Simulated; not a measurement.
# Cu3SbSe4: the cell at several levels of theory

The task here is to estimate one member of a computed series from the others.

Program: an electronic-structure code. PAW datasets, plane waves, zero pressure. (Simulation; spin polarisation is off.)

## The structure to begin with

It is tetragonal, I-42m (No. 121); conventional cell a = 5.661 Å, c = 11.280 Å, 22.59 Å³ an atom. Cu has 4 Se at 2.44 Å; Cu has 4 Se at 2.41 Å; Sb has 4 Se at 2.54 Å; Se has 3 Cu at 2.41–2.44 Å and 1 Sb at 2.54 Å.

Structure file:

```cif
data_structure
_symmetry_space_group_name_H-M 'I-42m'
_symmetry_Int_Tables_number 121
_cell_length_a 5.6609
_cell_length_b 5.6609
_cell_length_c 11.2800
_cell_angle_alpha 90.000
_cell_angle_beta 90.000
_cell_angle_gamma 90.000
_cell_volume 361.48
loop_
_atom_site_label
_atom_site_type_symbol
_atom_site_symmetry_multiplicity
_atom_site_Wyckoff_symbol
_atom_site_fract_x
_atom_site_fract_y
_atom_site_fract_z
_atom_site_occupancy
Cu1 Cu 2 b 0.50000 0.50000 0.00000 1
Cu2 Cu 4 d 0.00000 0.50000 0.25000 1
Sb1 Sb 2 a 0.00000 0.00000 0.00000 1
Se1 Se 8 i 0.24210 0.24210 0.36871 1
```

Set-up of the first run:

File input.yaml:

```yaml
crystal:
  lattice:
    - [-2.83045, 2.83045, 5.64]
    - [2.83045, -2.83045, 5.64]
    - [2.83045, 2.83045, -5.64]
  atoms:
    - { symbol: Cu, position: [0.5, 0.5, 0.0] }
    - { symbol: Cu, position: [0.75, 0.25, 0.5] }
    - { symbol: Cu, position: [0.25, 0.75, 0.5] }
    - { symbol: Sb, position: [0.0, 0.0, 0.0] }
    - { symbol: Se, position: [0.61081, 0.61081, 0.4842] }
    - { symbol: Se, position: [0.38919, 0.87339, 0.0] }
    - { symbol: Se, position: [0.12661, 0.12661, 0.5158] }
    - { symbol: Se, position: [0.87339, 0.38919, 0.0] }
kpoints:
  mp_grid: { grid: [6, 6, 6] }
hamiltonian:
  xc: pbe
scf:
  occupations: { method: fermi_dirac, width: 0.02 }
relax:
  f_tol: 0.005
  cell: {}
output:
  write_density: true
  write_potential: true
  elf: true
  volumetric_format: npy
```

Launch:

```console
dft run input.yaml --threads 4 --pin off --max-ram 7372MiB --backend cpu --events-out ev --progress --plain --runs-dir out
```

Among the steps run: Relaxation with PBE; Relaxing with r2SCAN; Relaxing with PBEsol; Relaxation with LDA.

One of the session's tables, all rows but one given; the rest of the session is left out.

It belongs to the step «The cells side by side». 

```
 level  a (Å)   c (Å)  volume (Å³/atom)
   PBE  5.734  11.391            23.409
r2SCAN  5.661  11.296            22.627
PBEsol  5.631  11.171            22.136
   LDA      ?       ?                 ?
```

**Question.** Estimate the row for LDA.

As computed: a (Å): 5.571; c (Å): 11.053; volume (Å³/atom): 21.442. In the column «a (Å)» it is the lowest.

The first relaxation changed the volume by +3.6 % from the start. The volume runs from LDA (least) to PBE (most), a spread of 9.2 %, or 3.0 % in length if all axes shared it alike.

Wall-clock times with 8 atoms in the input: LDA relaxation, 25 s; PBEsol relaxation, 25 s; PBE relaxation, 33 s; r2SCAN relaxation, 57 s. They ran on 4 threads of Intel Xeon 6975P-C (Granite Rapids). Each time covers all that its run computed. The hosts were shared, so the times are rough. The program was a development build.
